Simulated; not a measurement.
# Si2Ni (Fm-3m): further runs

The runs below take Si2Ni through single point, equation of state, with r2SCAN+D4+U, RPBE+D3(BJ)+U.

Everything below comes from runs of the program. Logs are shortened: lines on timing, memory, paths and dates and some standing lists are left out, and cuts for length are marked.

### Step 1. Starting point

Symmetry: Fm-3m, No. 225, cubic system. The conventional cell has a = 5.406 Å, b = 5.406 Å, c = 5.406 Å, α = 90.00°, β = 90.00°, γ = 90.00°. Ni (site symmetry m-3m) has 8 Si at 2.34 Å as nearest neighbours. Si (site symmetry -43m) is surrounded by 4 Ni at 2.34 Å.

### Step 2. Single point, r2SCAN+D4+U, collinear spin, ferromagnetic start

input.yaml reads:

```yaml
crystal:
  lattice:
    - [0.0, 2.703, 2.703]
    - [2.703, 0.0, 2.703]
    - [2.703, 2.703, 0.0]
  atoms:
    - { symbol: Ni, spin: 1.0, position_ang: [0.0, 0.0, 0.0] }
    - { symbol: Si, position_ang: [4.0545, 4.0545, 4.0545] }
    - { symbol: Si, position_ang: [1.3515, 1.3515, 1.3515] }
hamiltonian:
  xc: r2scan
  pseudopotentials: { kind: paw }
  dispersion: d4
  hubbard: { sites: [{ species: Ni, l: d, u_eff: 6.0 }] }
magnetization:
  spin_polarized: true
kpoints:
  mp_grid: { grid: [9, 9, 9] }
scf:
  occupations: { method: gaussian, width: 0.1 }
output:
  forces: true
  stress: true
  eigenvalues: true
basis:
  ecutrho_ratio: 9
```

Potentials or basis: built-in PAW.

On the command line:

```console
dft run input.yaml --threads 2 --pin off --max-ram 5120MiB --backend cpu --events-out ev --progress --plain --runs-dir out
```

Standard output:

```text
Warning: RAYON_NUM_THREADS=2 ignored (pool sized by the plan → 2); use --threads N
Ni: projections on atomic orbitals take those of the free atom [Ne] 3s2 3p6 3d8 4s2, of charge +0.00 (hamiltonian.pseudopotentials.projection_atoms); the dataset's partial waves leave at most 1.6e-6 of an orbital's norm unspanned inside its sphere
Si: projections on atomic orbitals take those of the free atom [Ne] 3s2 3p2, of charge +0.00 (hamiltonian.pseudopotentials.projection_atoms); the dataset's partial waves leave at most 6.1e-8 of an orbital's norm unspanned inside its sphere
Engine: dft, aarch64-unknown-linux-gnu
Pseudopotentials: kind: paw
Pseudopotential: Ni, paw, valence charge 18, recommended cutoff 500 eV (meta_gga), Ni.paw
Pseudopotential: Si, paw, valence charge 4, recommended cutoff 500 eV (meta_gga), Si.paw
Functional definition: r2SCAN
  parameter k0 = 0.174
  parameter k1 = 0.065
  parameter a1 = 4.9479
  exchange = r2scan_x(k0 = k0, k1 = k1, a1 = a1)
  correlation = r2scan_c
Crystal: 3 atoms, lattice volume = 39.497 Å³
Basis set: ecut = 500 eV, 965 PW (Γ), exchange–correlation on 180×180×180 points (64 copies of the dense FFT grid, shifted against one another)
Bands: 18, of which v1, the nominal top of the filled ones, is band 13 counted from 1 (12 counted from 0)
Symmetry: 48 space group operations
Space group: Fm-3m (ITA 225), of the structure as read, at distance tolerance 3.4e-5 Å
Magnetic group: BNS 225.116 (UNI 1618), of the structure as read, at distance tolerance 3.4e-5 Å
k-points: 35 of 729
Non-local potential: Ni, projectors of the file, l = 0: 3, l = 1: 2, l = 2: 3, l = 3: 1
Non-local potential: Si, projectors of the file, l = 0: 2, l = 1: 2, l = 2: 2
PAW form: soft (Blöchl's): semilocal exchange-correlation on the pseudo side does not see the compensation charge
PAW frozen core: Ni, regenerated for the run's functional (the file was generated under x = pbe(κ = 0.804, μ = 0.2195149727645171), c = pbe(β = 0.06672455060314922))
PAW frozen core: Si, regenerated for the run's functional (the file was generated under x = pbe(κ = 0.804, μ = 0.2195149727645171), c = pbe(β = 0.06672455060314922))
PAW one-centre angular grid: Ni, 590 points (default); XC on 160 Gauss nodes
PAW one-centre angular grid: Si, 302 points (default); XC on 160 Gauss nodes
Initial density: superposition of atomic densities (chi_scale 0.1, normalization cell)
Starting moments: Σ|m| = 1 μB on 1 of 3 sites
Initial wavefunctions: pseudopotential atomic-orbital guess
Functional: x = r2scan, c = r2scan; τ floored in thin density (d = 2e-4 eV/Å³)
SCF iter   1: F=—  HF=-7122.983299 eV  |F-HF|=—  |Δ(HF+E_count)|=         —  Δρ=1.28e-1 (↑3.43e-2 ↓1.28e-1)  dr2=9.78e0  dr2_τ=4.16e-2  dr2_m=9.33e-1  M=0.162 μB ∫|m|=0.317 μB  β_m=0.30  ethr=3.10e-3  ⟨swp⟩=5.7  Hψ=6214  notcnv=0
preconditioner: auto → Kerker (q_TF=auto, 2.545 Å⁻¹)  [metal: Δε(μ)=0.057 eV  Ē_g=11.075 eV  σ=0.100 eV  W_gap=0.31  n_scr=14 (ndim 8)  ℏωp=25.1 eV  f_vac=0.000  D(μ)=0.60/eV (n_scr^D=0)]
spin=Collinear: Kerker preconditioning applied to the charge; magnetization (m = ρ↑ − ρ↓) channel mixes plain (no charge-response kernel on spin).
SCF iter   2: F=—  HF=-7122.187343 eV  |F-HF|=—  |Δ(HF+E_count)|=   7.96e-1  Δρ=3.90e-2 (↑3.50e-2 ↓3.90e-2)  dr2=1.31e0  dr2_τ=4.75e-3  dr2_m=3.08e-1  M=0.249 μB ∫|m|=0.393 μB  β_m=0.30  ethr=3.10e-3  ⟨swp⟩=3.0  Hψ=3253  notcnv=0  defer=56  κ⁻¹=1.0e0(r=1)
[... 35 lines left out ...]
this state was not tested for a lower state beside it, because the mixer in use, unlike msr1, does not test its closes by its own steps (another_mixer; see scf.mixing.algorithm and scf.lower_state_search)
SCF converged after 26 iterations
Magnetization: -0.0000 μB (13.0000 up, 13.0000 down)
Absolute magnetization: 0.0000 μB (∫|ρ↑−ρ↓|, with the PAW one-centre terms)
Spin contamination: 0.0000 ħ² per cell (⟨S²⟩ above its minimum at these occupations)
Per-site moments (μB) at R_I (Å): [(-2.0423055618494776e-6, 0.9656074999021016), (-1.5644773403606e-6, 0.9656074999021016), (-1.5644773403405153e-6, 0.9656074999021018)]
Free energy (F): -7122.147270 eV
Harris-Foulkes:  -7122.147270 eV  (|F-HF|=5.91e-11)
Internal energy: -7122.141727 eV  (E = F + TS)
E sigma→0 (E₀):  -7122.144498 eV
Entropy (-TS):   -0.005543 eV (-1.848 meV/atom)
Fermi energy:    13.125356 eV
--- Per-component energies (eV) ---
  E_band       = -369.454656
  E_kinetic    = 372.901729
  E_local      = -4945.981946  (includes V_loc(G=0)·N_el)
  E_nonlocal   = 690.921527
  E_hartree    = 2157.694952
  E_xc         = -185.145427
  E_vxc        = -222.711680  (∫ρ·V_xc dr)
  E_hubbard    = 2.623432  (on-site DFT+U / exact-exchange correction)
  E_vhub       = -21.792845  (the Hubbard potential's part of the band-sum identity)
  E_paw        = -2686.372787  (= ΣΔE_a)
  E_vpaw       = -571.765865  (= ΣTr[D̂ρ^β])
  E_aug_tail   = 0.000021  (compensation charges beyond the density's cutoff)
  E_vtau       = 13.584332  (kinetic-family band-sum trace: ∫τ·v_τ [+ j·A + Jᵃ·Aᵃ] dr)
  E_ewald      = -2527.848854
  E_disp       = -0.481441  (pairwise vdW)
  E_core_change = -0.452935  (= ΣΔE_core)
  E_smearing   = -0.005543  (= −TS)
  E_closure    = 0.000000  (closes the sum)
  Σ components = -7122.147270   (vs F -7122.147270, Δ=0.00e0)
--- Forces (eV/Å), atoms counted from 1 ---
  atom   1  Ni    -0.00000000    -0.00000000    -0.00000000
  atom   2  Si     0.00000000    -0.00000000    -0.00000000
  atom   3  Si     0.00000000     0.00000000    -0.00000000
  max |Σ_I F_I| component: 9.25e-18 eV/Å
--- Stress (GPa, compression-positive) ---
       -3.254704       0.000000      -0.000000
        0.000000      -3.254704      -0.000000
        0.000000       0.000000      -3.254704
  P = ⅓ Tr σ = -3.2547 GPa (-32.547 kbar)
--- Band table (eV; the first three rows and the last of 70) ---
  k-point 0 ↑: bands = ["-93.5361", "-52.5041", "-52.5041", "-52.5041", "-1.3698", "7.0125", "7.0125", "7.0125", "8.0693", "8.0693", "13.2006", "14.8444", "14.8444", "14.8444", "15.6822", "15.6822", "15.6822", "18.2543"]
  k-point 1 ↑: bands = ["-93.5361", "-52.5043", "-52.5041", "-52.5041", "-1.1772", "6.7153", "7.0729", "7.0729", "8.0516", "8.0516", "12.3867", "14.0244", "14.1174", "14.1174", "16.3332", "16.3332", "17.4040", "17.7032"]
  k-point 2 ↑: bands = ["-93.5361", "-52.5047", "-52.5042", "-52.5042", "-0.6070", "5.8810", "7.2025", "7.2025", "8.0597", "8.0597", "10.5526", "13.1799", "13.1799", "14.4627", "15.9212", "15.9212", "17.1715", "18.6051"]
  k-point 34 ↓: bands = ["-93.5361", "-52.5051", "-52.5050", "-52.5046", "3.1608", "3.9185", "5.8371", "6.0806", "8.3656", "8.3963", "8.7235", "8.8326", "9.7149", "15.0107", "15.9034", "17.9225", "19.6780", "21.7550"]
Occupation matrices written to <dir>
```

Run time: 31 s. Hardware: 2 threads of Arm Neoverse N1, shared host; peak memory 0.84 GiB.

What came out:

- Free energy: -7122.1473 eV
- Pressure: -3.3 GPa
- Band gap on the k mesh: none (metal or under the smearing width)
- Net moment: 0.00 μB per cell
- Absolute moment: 0.00 μB per cell

Eigenvalues of the final occupation matrices:
```csv
site,spin,trace,eigenvalues
site 1,1,4.51,0.87 0.87 0.87 0.95 0.95
site 1,2,4.51,0.87 0.87 0.87 0.95 0.95
```

Caveat: the magnetic or orbital state may not be the lowest; pairwise dispersion overbinds metals, which lowers pressure and volume; the PAW data sets come from PBE, with cores solved anew for the run's functional, which leaves a small shift of forces and pressure; the U is typed as a test and isn't derived for this compound; the starting moments weren't kept. The state reached can hang on the start; a lower one may exist.

### Step 3. Single point, RPBE+D3(BJ)+U, collinear spin, ferromagnetic start, 12.38 Å³/atom (volume scaled by 0.94)

input.yaml reads:

```yaml
crystal:
  lattice:
    - [0.0, 2.6478212519, 2.6478212519]
    - [2.6478212519, 0.0, 2.6478212519]
    - [2.6478212519, 2.6478212519, 0.0]
  atoms:
    - { symbol: Ni, position: [0.0, 0.0, 0.0], spin: 1.0 }
    - { symbol: Si, position: [0.75, 0.75, 0.75] }
    - { symbol: Si, position: [0.25, 0.25, 0.25] }
hamiltonian:
  xc: rpbe
  pseudopotentials: { kind: paw }
  dispersion: d3bj
  hubbard:
    sites: [{ species: Ni, l: d, u_eff: 7.0 }]
    projectors: atomic
    double_counting: amf
magnetization:
  spin_polarized: true
kpoints:
  mp_grid: { grid: [9, 9, 9] }
scf:
  occupations: { method: fermi_dirac, width: 0.15 }
output:
  forces: true
  stress: true
  eigenvalues: true
```

Potentials or basis: built-in PAW.

On the command line:

```console
dft run input.yaml --threads 2 --pin off --max-ram 5120MiB --backend cpu --events-out ev --progress --plain --runs-dir out
```

Wall time 5.7 s (2 threads of Arm Neoverse N1, shared host); peak memory 0.35 GiB.

It converged, with:

```
Free energy            : -7129.6936 eV
Pressure               : -9.8 GPa
Band gap on the k mesh : none (metal or under the smearing width)
Net moment             : 0.00 μB per cell
Absolute moment        : 0.00 μB per cell
```

Caveat: the magnetic or orbital state may not be the lowest; pairwise dispersion overbinds metals, which lowers pressure and volume; the PAW data sets come from PBE, with cores solved anew for the run's functional, which leaves a small shift of forces and pressure; the U is typed as a test and isn't derived for this compound; the starting moments weren't kept.

### Step 4. Single point, RPBE+D3(BJ)+U, collinear spin, ferromagnetic start, 12.64 Å³/atom (volume scaled by 0.96)

input.yaml: that of step 3 with these lines changed.

```diff
@@ -2,5 +2,5 @@
   lattice:
-    - [0.0, 2.6478212519, 2.6478212519]
-    - [2.6478212519, 0.0, 2.6478212519]
-    - [2.6478212519, 2.6478212519, 0.0]
+    - [0.0, 2.6664684948, 2.6664684948]
+    - [2.6664684948, 0.0, 2.6664684948]
+    - [2.6664684948, 2.6664684948, 0.0]
   atoms:
```

On the command line:

```console
dft run input.yaml --threads 2 --pin off --max-ram 5120MiB --backend cpu --events-out ev --progress --plain --runs-dir out
```

Wall time 6.2 s (2 threads of Arm Neoverse N1, shared host); peak memory 0.35 GiB.

It converged, with:

* Free energy: -7129.6373 eV
* Pressure: -13.0 GPa
* Band gap on the k mesh: none (metal or under the smearing width)
* Net moment: 0.00 μB per cell
* Absolute moment: 0.00 μB per cell

Caveat: the magnetic or orbital state may not be the lowest; pairwise dispersion overbinds metals, which lowers pressure and volume; the PAW data sets come from PBE, with cores solved anew for the run's functional, which leaves a small shift of forces and pressure; the U is typed as a test and isn't derived for this compound; the starting moments weren't kept.

### Step 5. Single point, RPBE+D3(BJ)+U, collinear spin, ferromagnetic start, 12.90 Å³/atom (volume scaled by 0.98)

input.yaml: that of step 4 with these lines changed.

```diff
@@ -2,5 +2,5 @@
   lattice:
-    - [0.0, 2.6664684948, 2.6664684948]
-    - [2.6664684948, 0.0, 2.6664684948]
-    - [2.6664684948, 2.6664684948, 0.0]
+    - [0.0, 2.6848585138, 2.6848585138]
+    - [2.6848585138, 0.0, 2.6848585138]
+    - [2.6848585138, 2.6848585138, 0.0]
   atoms:
```

On the command line:

```console
dft run input.yaml --threads 2 --pin off --max-ram 5120MiB --backend cpu --events-out ev --progress --plain --runs-dir out
```

Wall time 5.7 s (2 threads of Arm Neoverse N1, shared host); peak memory 0.35 GiB.

Results (log left out):

| Property | Result |
| --- | --- |
| Free energy | -7129.5664 eV |
| Pressure | -15.7 GPa |
| Band gap on the k mesh | none (metal or under the smearing width) |
| Net moment | 0.00 μB per cell |
| Absolute moment | 0.00 μB per cell |

Caveat: the magnetic or orbital state may not be the lowest; pairwise dispersion overbinds metals, which lowers pressure and volume; the PAW data sets come from PBE, with cores solved anew for the run's functional, which leaves a small shift of forces and pressure; the U is typed as a test and isn't derived for this compound; the starting moments weren't kept.

### Step 6. Single point, RPBE+D3(BJ)+U, collinear spin, ferromagnetic start, 13.17 Å³/atom

input.yaml: that of step 5 with these lines changed.

```diff
@@ -2,5 +2,5 @@
   lattice:
-    - [0.0, 2.6848585138, 2.6848585138]
-    - [2.6848585138, 0.0, 2.6848585138]
-    - [2.6848585138, 2.6848585138, 0.0]
+    - [0.0, 2.703, 2.703]
+    - [2.703, 0.0, 2.703]
+    - [2.703, 2.703, 0.0]
   atoms:
```

Potentials or basis: built-in PAW.

On the command line:

```console
dft run input.yaml --threads 2 --pin off --max-ram 5120MiB --backend cpu --events-out ev --progress --plain --runs-dir out
```

It took 5.8 s on 2 threads of Arm Neoverse N1, shared host; peak memory 0.36 GiB.

It converged, with:

```
Free energy            : -7129.4828 eV
Pressure               : -18.1 GPa
Band gap on the k mesh : none (metal or under the smearing width)
Net moment             : 0.00 μB per cell
Absolute moment        : 0.00 μB per cell
```

Caveat: the magnetic or orbital state may not be the lowest; pairwise dispersion overbinds metals, which lowers pressure and volume; the PAW data sets come from PBE, with cores solved anew for the run's functional, which leaves a small shift of forces and pressure; the U is typed as a test and isn't derived for this compound; the starting moments weren't kept.

### Step 7. Single point, RPBE+D3(BJ)+U, collinear spin, ferromagnetic start, 13.43 Å³/atom (volume scaled by 1.02)

input.yaml: that of step 6 with these lines changed.

```diff
@@ -2,5 +2,5 @@
   lattice:
-    - [0.0, 2.703, 2.703]
-    - [2.703, 0.0, 2.703]
-    - [2.703, 2.703, 0.0]
+    - [0.0, 2.7209011839, 2.7209011839]
+    - [2.7209011839, 0.0, 2.7209011839]
+    - [2.7209011839, 2.7209011839, 0.0]
   atoms:
```

On the command line:

```console
dft run input.yaml --threads 2 --pin off --max-ram 5120MiB --backend cpu --events-out ev --progress --plain --runs-dir out
```

It took 6 s on 2 threads of Arm Neoverse N1, shared host; peak memory 0.36 GiB.

Results (log left out):

```
Free energy            : -7129.3879 eV
Pressure               : -20.3 GPa
Band gap on the k mesh : none (metal or under the smearing width)
Net moment             : 0.00 μB per cell
Absolute moment        : 0.00 μB per cell
```

Caveat: the magnetic or orbital state may not be the lowest; pairwise dispersion overbinds metals, which lowers pressure and volume; the PAW data sets come from PBE, with cores solved anew for the run's functional, which leaves a small shift of forces and pressure; the U is typed as a test and isn't derived for this compound; the starting moments weren't kept.

### Step 8. Single point, RPBE+D3(BJ)+U, collinear spin, ferromagnetic start, 13.69 Å³/atom (volume scaled by 1.04)

input.yaml: that of step 7 with these lines changed.

```diff
@@ -2,5 +2,5 @@
   lattice:
-    - [0.0, 2.7209011839, 2.7209011839]
-    - [2.7209011839, 0.0, 2.7209011839]
-    - [2.7209011839, 2.7209011839, 0.0]
+    - [0.0, 2.7385698685, 2.7385698685]
+    - [2.7385698685, 0.0, 2.7385698685]
+    - [2.7385698685, 2.7385698685, 0.0]
   atoms:
```

On the command line:

```console
dft run input.yaml --threads 2 --pin off --max-ram 5120MiB --backend cpu --events-out ev --progress --plain --runs-dir out
```

Wall time 6 s (2 threads of Arm Neoverse N1, shared host); peak memory 0.36 GiB.

It converged, with:

- Free energy: -7129.2832 eV
- Pressure: -22.1 GPa
- Band gap on the k mesh: none (metal or under the smearing width)
- Net moment: 0.00 μB per cell
- Absolute moment: 0.00 μB per cell

Caveat: the magnetic or orbital state may not be the lowest; pairwise dispersion overbinds metals, which lowers pressure and volume; the PAW data sets come from PBE, with cores solved anew for the run's functional, which leaves a small shift of forces and pressure; the U is typed as a test and isn't derived for this compound; the starting moments weren't kept.

### Step 9. Single point, RPBE+D3(BJ)+U, collinear spin, ferromagnetic start, 13.96 Å³/atom (volume scaled by 1.06)

input.yaml: that of step 8 with these lines changed.

```diff
@@ -2,5 +2,5 @@
   lattice:
-    - [0.0, 2.7385698685, 2.7385698685]
-    - [2.7385698685, 0.0, 2.7385698685]
-    - [2.7385698685, 2.7385698685, 0.0]
+    - [0.0, 2.756013459, 2.756013459]
+    - [2.756013459, 0.0, 2.756013459]
+    - [2.756013459, 2.756013459, 0.0]
   atoms:
```

Potentials or basis: built-in PAW.

On the command line:

```console
dft run input.yaml --threads 2 --pin off --max-ram 5120MiB --backend cpu --events-out ev --progress --plain --runs-dir out
```

It took 6.5 s on 2 threads of Arm Neoverse N1, shared host; peak memory 0.36 GiB.

The run converged. Its results:

```
Free energy            : -7129.1699 eV
Pressure               : -23.8 GPa
Band gap on the k mesh : none (metal or under the smearing width)
Net moment             : 0.00 μB per cell
Absolute moment        : 0.00 μB per cell
```

Caveat: the magnetic or orbital state may not be the lowest; pairwise dispersion overbinds metals, which lowers pressure and volume; the PAW data sets come from PBE, with cores solved anew for the run's functional, which leaves a small shift of forces and pressure; the U is typed as a test and isn't derived for this compound; the starting moments weren't kept.

### Step 10. Equation of state, RPBE+D3(BJ)+U, collinear spin, ferromagnetic start

No new run: the results of the series are fitted here.

What came out:

| Item | Value |
| --- | --- |
| Equilibrium volume | 11.72 Å³/atom (rough: see the caveat) |
| Bulk modulus | 204 GPa (rough) |

Energy against volume, from the lowest point:
| volume (Å³/atom) | energy (meV/atom) |
| --- | --- |
| 12.376 | 0.00 |
| 12.639 | 18.80 |
| 12.902 | 42.42 |
| 13.166 | 70.29 |
| 13.429 | 101.91 |
| 13.692 | 136.81 |
| 13.956 | 174.59 |

Caveat: the potentials were made for another functional, which shifts forces and pressure; the magnetic or orbital state may not be the lowest; the minimum lies near or beyond the end of the volumes run; the U is typed as a test and isn't derived for this compound. The state reached can hang on the start; a lower one may exist.
